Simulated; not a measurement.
# Co: the effect of functional

The system is Co.

```
CELL_PARAMETERS angstrom
2.53615 0.00000 0.00000
-1.26807 2.19637 0.00000
0.00000 0.00000 4.14298
ATOMIC_POSITIONS crystal
Co 0.33333 0.66667 0.74014
Co 0.66667 0.33333 0.25986
```

This isn't the form of Co at room conditions, which is hcp.

The cell isn't the ideal one: volume scaled by 1.06.

Alike in all runs:

- Program: an electronic-structure code
- Task: single point
- Potentials or basis: all-electron LAPW, scalar-relativistic
- Cutoff: 314 eV (chosen from the basis error)
- Basis error allowed: 0.001 eV/atom
- k mesh: 12 × 12 × 7
- Occupations: fermi-dirac, width 0.05 eV
- Spin: collinear spin, ferromagnetic start
- Starting moments: [2.0, 2.0] μB

| functional | pressure (GPa) | moment (μB) | largest force (eV/Å) |
| --- | --- | --- | --- |
| LDA | -26.6 | 3.29 | 0.23 |
| PBEsol | -19.2 | 3.35 | 0.27 |
| r2SCAN | ? | ? | ? |

Problem. What does the run with functional r2SCAN give?

Solution. Pressure -13.9 GPa; moment 3.61 μB; largest force 0.01 eV/Å.

Wall times with 2 atoms in the input: LDA single point, 37 s; PBEsol single point, 40 s; r2SCAN single point, 88 s. They ran on 2 threads of Intel Xeon Platinum 8375C (Ice Lake). Each time covers all that its run computed. The hosts were shared, and the program was a development build.
